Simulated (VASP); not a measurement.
InP, 4 atoms in the cell. The structure is hexagonal, space group P6_3mc (No. 186). The conventional cell has a = 4.149 Å, b = 4.149 Å, c = 6.811 Å, α = 90.00°, β = 90.00°, γ = 120.00°. Around In (site symmetry 3m) lie 4 P at 2.54 to 2.55 Å. P (site symmetry 3m) is surrounded by 4 In at 2.54 to 2.55 Å. Measurements of this composition are mostly on another form, of space group No. 216.

```yaml
Program: VASP 6.6.1
Task: single point
Functional: PBEsol
Potentials_or_basis: VASP PAW PBE potentials, release 64 (In_d, P)
Cutoff: 520 eV
k_mesh: 9 × 9 × 6
Occupations: gaussian, width 0.01 eV
Spin: no spin polarisation
Dipole_correction: no
Further_INCAR_settings: ALGO = Fast; EDIFF = 1e-06; NBANDS = 26
```

Potentials or basis: VASP PAW PBE potentials, release 64 (In_d, P).

Launch:

```sh
$ cat potpaw_PBE.64/In_d/POTCAR potpaw_PBE.64/P/POTCAR > POTCAR
$ mpirun -np 1 vasp_std > vasp.out
```

Hardware: 1 thread of Intel(R) Xeon(R) Platinum 8488C (Sapphire Rapids) (shared host).

**Question.** Estimate the wall time of this run.

**Answer.** It took 2.7 min on 1 thread of Intel(R) Xeon(R) Platinum 8488C (Sapphire Rapids), on a shared host, peak memory 0.28 GiB. Counts: scf iterations 21, k points 48.
